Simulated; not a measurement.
A run of the program is set up as follows.

Contents of input.yaml:

```yaml
crystal:
  lattice:
    - [1.4925, 0.8616952768, 6.17]
    - [-1.4925, 0.8616952768, 6.17]
    - [0.0, -1.7233905535, 6.17]
  atoms:
    - { symbol: Ag, position: [0.0, 0.0, 0.0] }
    - { symbol: Cr, position: [0.5, 0.5, 0.5], spin: 3.0 }
    - { symbol: O, position: [0.8881, 0.8881, 0.8881] }
    - { symbol: O, position: [0.1119, 0.1119, 0.1119] }
kpoints:
  mp_grid: { grid: [10, 10, 10] }
  band_path:
    path:
      - [0.0, 0.0, 0.0]
      - [0.5, 0.0, 0.0]
      - [0.5, 0.1796697348, -0.1796697348]
    npoints: 10
scf:
  occupations: { method: fermi_dirac, width: 0.05 }
hamiltonian:
  xc: r2scan
  pseudopotentials: { kind: all_electron, lapw: { basis_error: 0.002 } }
magnetization:
  spin_polarized: true
output:
  forces: true
  stress: true
  eigenvalues: true
```

Potentials or basis: all-electron LAPW, scalar-relativistic.

The run is started by

```console
$ dft run input.yaml --threads 4 --pin off --max-ram 12288MiB --backend cpu --events-out ev --progress --plain --runs-dir out
```

(1) Predict the largest force.

(2) Estimate the site moments.

(3) Estimate the net moment.

Results:

(1) 0.572 eV/Å.

(2) Ag +0.02; Cr +2.70; O +0.01 μB.

(3) 3.00 μB per cell.

Caveat: a cell with one magnetic atom can't hold antiferromagnetic order, which such compounds often take.

A run of the r2SCAN band structure behind this (4 atoms in its input) took 84 s on 4 threads of Intel Xeon at 2.7 GHz, with a peak memory of 1.6 GiB. The host was shared, so the time is rough. The program was a development build.
